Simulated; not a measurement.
A plane-wave DFT run (scalar-relativistic PAW potentials unless the input names others): input and command.

```yaml
crystal:
  lattice:
    - [11.1, 0.0, 0.0]
    - [0.0, 9.3, 0.0]
    - [0.0, 0.0, 4.2086420746]
  atoms:
    - { symbol: Ta, position: [0.4138556682, 0.5, 0.0], spin: 1.5 }
    - { symbol: C, position: [0.4115730212, 0.5, 0.5], spin: 0.5 }
    - { symbol: C, position: [0.5884269788, 0.5, 0.0], spin: 0.5 }
    - { symbol: Ta, position: [0.5861443318, 0.5, 0.5], spin: 1.5 }
basis:
  ecutwfc: 420
kpoints:
  mp_grid: { grid: [1, 1, 16] }
hamiltonian:
  xc: pbe
  hubbard: { sites: [{ species: C, l: f, u_eff: 4.0 }] }
scf:
  occupations: { method: gaussian, width: 0.05 }
  max_iter: 60
output:
  forces: true
  eigenvalues: true
  stress: true
magnetization:
  spin_polarized: true
```

```bash
dft run input.yaml --threads 2 --pin off --max-ram 5120MiB --backend cpu --events-out ev --progress --plain --runs-dir out
```

What will the program do with this input?

The program refuses it, because of a U on a shell that isn't there (hamiltonian.hubbard: not typed → {"sites": [{"species": "C", "l": "f", "u_eff": 4.0}]}). Without that key it is accepted.

Abridged log:
```
Error: inconsistent input (hamiltonian.hubbard.sites[].l, hamiltonian.hubbard.sites[].shell): the file of C doesn't list 4f, and it can't be added: PBE doesn't bind the shell 4f of the free atom, whose level lies at +1.13 eV. Type an atom or ion with it (hamiltonian.pseudopotentials.projection_atoms), take another file or name another shell
```